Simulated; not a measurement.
Al on a Ga site in GaP

Computed with a plane-wave PAW code (scalar-relativistic, PAW set soft_2): PBEsol, no spin polarisation, 420 eV cutoff, k-mesh 2×2×2 shifted by half a step.

The relaxed host crystal (Kohn–Sham gap 1.45 eV):

```
Ga P
1.0
     0.00000    2.71922    2.71922
     2.71922    0.00000    2.71922
     2.71922    2.71922    0.00000
Ga P
1 1
Direct
  0.00000 0.00000 0.00000
  0.25000 0.25000 0.25000
```

Supercell of 32 atoms, rows of the matrix [[-1,3,-1],[3,-1,-1],[-1,-1,-1]] times the cell vectors; Al on a Ga site at (0.000, 0.000, 0.000) in fractions of the cell above. Atoms are relaxed at the host's cell.

Problem. How does the lattice relax around the defect, and where do the electrons go?

Solution. Distances from the Al atom (Å), by shell of the perfect crystal:

```
shell  perfect crystal  relaxed, charge 0
  4 P             2.35               2.36
```

```json
{"charge": "0", "gap of the cell on the mesh (eV)": "2.17", "carriers": "none in the bands"}
```

On this mesh the host's own supercell has a gap of 2.18 eV.

Formation energy of the neutral defect: -0.31 eV, taking atoms from and to the elements' standard states (no corrections for gases), so it belongs to those chemical potentials alone.

A negative value doesn't mean that the atoms enter by themselves: with the elements as reservoirs, compounds of them would form first.

Caveats: semilocal functionals make gaps too small, which shifts levels too; small supercell, so energies and levels can be off by tenths of an eV; the atoms kept the symmetry of the start, so a distorted state could lie lower.

Aluminium fits the gallium site almost without strain: the Al–P distance is 2.36 Å, against 2.35 Å in the perfect crystal. The two elements are close in covalent size because the filled 3d shell of gallium screens its nuclear charge poorly and offsets the extra shell. Both also supply three valence electrons, so the four bonds to phosphorus are completed with neither a hole nor an excess electron, as expected of an isovalent substituent.

The gap of 2.17 eV should be set against the host supercell's 2.18 eV, not the 1.45 eV of the relaxed crystal; the larger value comes from k-points that miss the band extrema, not from aluminium opening the gap. The near match gives no sign of a deep level. The negative formation energy fits the greater heat of formation of AlP compared with GaP, probably reflecting the more polar Al–P bond. How the band edges shift with aluminium content in the alloy can't be read from this single composition.

Run times: 4 of the runs behind this (inputs of 2 to 32 atoms) needed 1.5 to 14 s of wall time each, on 8 threads of Arm Neoverse V1. Among them: PBEsol cell relaxation (2 atoms), 1.8 s; PBEsol single point (32 atoms), 5.2 s; PBEsol relaxation (32 atoms), 14 s. Launch command: `dft run input.yaml --threads 8 --pin off --max-ram 16384MiB --backend cpu --events-out ev --progress --plain --runs-dir out`. Each time covers all that its run computed. The machines were shared, and the program was a development build.
